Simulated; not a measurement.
ZrO2 (P4_2/nmc), a vibration from a frozen displacement

All numbers below come from an electronic-structure code, DFT PBE, scalar-relativistic, plane waves, PAW. Settings: plane waves to 420 eV, k-mesh 6×6×4 (Γ-centred), Gaussian smearing 0.05 eV. No spin polarisation. Energies are free energies at this smearing, counted from the undisturbed cell; pressure is positive in compression.

The undisturbed cell (relaxed at this level; this form isn't the usual structure):

```
Zr O
1.0
     3.62107    0.00000    0.00000
     0.00000    3.62107    0.00000
     0.00000    0.00000    5.28246
Zr O
2 4
Cartesian
  0.0000 0.0000 0.0000
  1.8105 1.8105 2.6412
  0.0000 1.8105 1.0184
  0.0000 1.8105 3.6596
  1.8105 0.0000 1.6228
  1.8105 0.0000 4.2641
```

Atom 3 (O) is moved by x along the Cartesian unit vector (0.000, 0.000, 1.000); the cell and all other atoms stay fixed. The cell's volume is 69.26 Å³; the moved atoms weigh 15.999 u together and the others 230.445 u.

```csv
x (Å),ΔE (meV/cell),total force on the moved atoms along the move (eV/Å),pressure (GPa)
-0.2000,253.71,2.5688,3.8248
-0.1333,111.76,1.6911,2.2849
-0.0667,27.74,0.8355,1.0097
0.0000,0.00,-0.0001,0.0080
0.0333,6.84,-0.4098,-0.3849
0.0667,27.32,-0.8161,-0.7054
0.1000,61.18,-1.2169,-0.9497
0.1333,108.33,-1.6140,-1.1175
0.1667,168.84,-2.0091,-1.2074
0.2000,242.27,-2.4004,-1.2173
```

Q: What frequency belongs to this motion?

A: The force constant is k = −dF/dx = 12.378 eV/Å², from the parabola through x = -0.0667, 0 and 0.0333. In every cell the moved atoms swing against the rest, so the mass is μ = m₁m₂/(m₁ + m₂) = 14.960 u, and ν̃ = 521.5 cm⁻¹ × √(|k|/μ) = 474 cm⁻¹. The pattern needn't be a normal mode: ν̃² is then a weighted mean of the squared nonzero frequencies at the zone centre of this cell, taken without macroscopic field, so it lies between the lowest and the highest of them.

Q: How far does the harmonic law reach?

A: At x = -0.200 Å, kx²/2 = 247.56 meV against the computed 253.71 meV (+2.5 %): the well is still close to harmonic there.

Cost: 10 of the runs behind this (PBE single point; inputs of 6 atoms) took 1.1 to 13 s of wall time each (median 8.2 s), on 1 to 2 threads of Arm Neoverse V1 or Intel Xeon Platinum 8488C (Sapphire Rapids). Launch command of the longest: `dft run input.yaml --threads 1 --pin off --max-ram 2560MiB --backend cpu --events-out ev --progress --plain --runs-dir out`. The hosts were shared, and the program was a development build.
